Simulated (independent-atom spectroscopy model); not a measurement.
# CaCdC₂O₆: X-ray fluorescence

Material: CaCdC₂O₆, density 3.656 g/cm³ (from a DFT-relaxed cell). Simulated primary fluorescence of a thick homogeneous sample (Sherman equation, xraylib cascade cross sections); no secondary enhancement or detector response. Only a fixed set of main lines is modelled (Kα, Kβ; from Sc Lℓ, Lη, Lα, Lβ1-4,6,15, Lγ1-3; from Gd Mα and Mβ, which are rough), and Siegbahn partners within 80 eV are merged at their weighted mean. Lines under 1 keV or 0.3 % are left out.

Conditions: 40 keV photons, incidence 45°, take-off 45° from the surface.

```
energy (keV)  assignment  relative intensity  depth (μm)
       3.133    Cd Lα1,2                0.37         6.1
      22.984      Cd Kα2                52.6         130
      23.174      Cd Kα1               100.0         130
      26.083    Cd Kβ1,3                31.6         150
      26.644      Cd Kβ2                 5.7         160
```

The depth is the 1/e sampling depth of each line in this geometry.

No peak is listed for Ca, C, O: its lines are not excited, lie outside the range or fall under the cut.
